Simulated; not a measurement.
# RbCaH3 (Pm-3m) under strain

RbCaH3 (started from an entry of an open crystallographic database) with hydrogen sites as listed, relaxed with r2SCAN in a PAW code. Space group Pm-3m (No. 221), cubic; a = 4.517 Å in the conventional setting, 18.43 Å³ an atom. Rb has 12 H at 3.19 Å; Ca has 6 H at 2.26 Å; H has 2 Ca at 2.26 Å and 4 Rb at 3.19 Å.

The axes x, y and z are those of this cell:
```
Rb Ca H
1.0
     4.51652    0.00000    0.00000
     0.00000    4.51652    0.00000
     0.00000    0.00000    4.51652
Rb Ca H
1 1 3
Direct
  0.00000 0.00000 0.00000
  0.50000 0.50000 0.50000
  0.00000 0.50000 0.50000
  0.50000 0.00000 0.50000
  0.50000 0.50000 0.00000
```

Unstrained: With PBE the gap is 3.267 eV and direct, at M. r2SCAN gives a direct gap of 3.770 eV at M. The HSE06 gap is direct at M: 4.457 eV. Meshes: PBE 6×6×6, r2SCAN 6×6×6, HSE06 4×4×4. Strains are changes of length per length. After each strain the atoms were relaxed again with r2SCAN within the symmetry that the strain leaves, so tilts or polar shifts that break it weren't tested; points keep the names that they have in the unstrained zone. Calculated for a static, non-magnetic cell.

Changes of the least gap in eV (an overlap counts as a negative gap):

| strain | volume change (%) | space group | PBE | r2SCAN | HSE06 | energy rise, r2SCAN (meV/atom) |
| --- | --- | --- | --- | --- | --- | --- |
| epitaxial +2.56 % in the xy plane, free normal strain -0.99 % | +4.1 | P4/mmm | -0.002 | -0.002 | -0.020 | 4.5 |
| uniaxial -1.72 % along y | -1.7 | P4/mmm | -0.025 | -0.025 | -0.023 | 0.9 |
| isotropic +1.31 % on every length | +4.0 | Pm-3m | +0.025 | +0.023 | +0.016 | 2.3 |

Epitaxial +2.56 % in the xy plane, free normal strain -0.99 %. HSE06: the gap goes from 4.457 to 4.437 eV (-0.020 eV); the edges move from M to M → M [(1/2, 1/2, 0)]; the M points, equivalent before, split by 46 meV, and the valence top lies at those like (0, 1/2, 1/2); least and direct gap lie within 0.04 eV, so its kind isn't settled. Stress change with r2SCAN, compression positive: xx -1.40, yy -1.40, zz +0.03 GPa.

Uniaxial -1.72 % along y, other directions held. HSE06: the gap goes from 4.457 to 4.434 eV (-0.023 eV). Stress change with r2SCAN, compression positive: xx +0.19, yy +1.03, zz +0.19 GPa.

Isotropic +1.31 % on every length. HSE06: the gap goes from 4.457 to 4.473 eV (+0.016 eV). Stress change with r2SCAN, compression positive: xx -0.93, yy -0.93, zz -0.93 GPa. For HSE06, dE_g/d ln V = 0.4 eV over this step.

The meshes of the hybrids are coarse, so their gaps aren't converged to the digits shown.

Wall times with 5 atoms in the input: PBE single point (4 runs), 0.86 to 1.4 s each; r2SCAN single point (4 runs), 2.1 to 3.8 s each; HSE06 single point (4 runs), 16 to 22 s each. They ran on 4 threads of Arm Neoverse V1. Launch command: `dft run input.yaml --threads 4 --pin off --max-ram 4608MiB --backend cpu --events-out ev --progress --plain --runs-dir out`. The times give a sense of scale, and aren't a controlled comparison. The hosts were shared, so the times are rough. The program was a development build.
